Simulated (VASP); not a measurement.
TaSe2:

```
Ta Se
1.0
     3.50985    0.00000    0.00000
    -1.75492    3.03962    0.00000
     0.00000    0.00000    6.59960
Ta Se
1 2
Direct
  0.00000 0.00000 0.00000
  0.33333 0.66667 0.24661
  0.66667 0.33333 0.75339
```

The cell is a database's computed one.

* Program: VASP 6.6.1
* Task: relaxation of cell and atoms
* Functional: BLYP
* Dispersion: D3
* Potentials or basis: VASP PAW PBE potentials, release 64 (Ta_pv, Se)
* Cutoff: 600 eV
* k mesh: 9 × 9 × 4
* Occupations: fermi-dirac, width 0.05 eV
* Spin: no spin polarisation

At the start: pressure 4.1 GPa; volume 23.47 Å³/atom.

How do energy, volume and symmetry change on relaxing?

Over 14 steps the energy falls by 23.8 meV/atom and the volume is 23.18 Å³/atom (-1.2 %); space group P-3m1 (No. 164, to 0.05 Å).

Step by step:
| step | energy change (eV) | largest force (eV/Å) | pressure (GPa) | volume (Å³) |
| --- | --- | --- | --- | --- |
| 1 | 0.0000 | 0.7278 | 4.06 | 70.41 |
| 2 | 0.0424 | 0.8079 | -5.55 | 76.64 |
| 3 | -0.0411 | 0.0434 | -0.35 | 72.88 |
| 4 | -0.0411 | 0.0560 | -0.26 | 72.83 |
| 5 | -0.0500 | 0.1146 | -0.27 | 72.75 |
| 6 | -0.0560 | 0.1993 | -0.26 | 72.61 |
| 7 | -0.0562 | 0.2153 | -0.26 | 72.58 |
| 8 | -0.0619 | 0.1420 | -0.40 | 72.05 |
| 9 | -0.0700 | 0.0663 | -0.75 | 70.44 |
| 10 | -0.0683 | 0.1675 | 1.21 | 68.66 |
| 11 | -0.0714 | 0.0275 | 0.02 | 69.71 |
| 12 | -0.0714 | 0.0294 | 0.04 | 69.70 |
| 13 | -0.0715 | 0.0105 | 0.03 | 69.59 |
| 14 | -0.0715 | 0.0015 | 0.03 | 69.54 |

Final structure:
```xyz
3
Lattice="3.5789 0.0000 0.0000 -1.7894 3.0994 0.0000 0.0000 0.0000 6.2693" Properties=species:S:1:pos:R:3 pbc="T T T"
Ta    3.5789    0.0000    0.0000
Se    0.0000    2.0663    1.6359
Se    1.7894    1.0331    4.6334
```

Caveat: the PAW data sets were made with another functional, which shifts forces and pressure a little.

Time and hardware: the BLYP+D3 cell relaxation behind this (3 atoms in its input) took 5.2 min (wall time) on one MPI rank of Intel Xeon 6975P-C (Granite Rapids). Launch command: `mpirun -np 1 vasp_std > vasp.out`. The host was shared with other jobs.
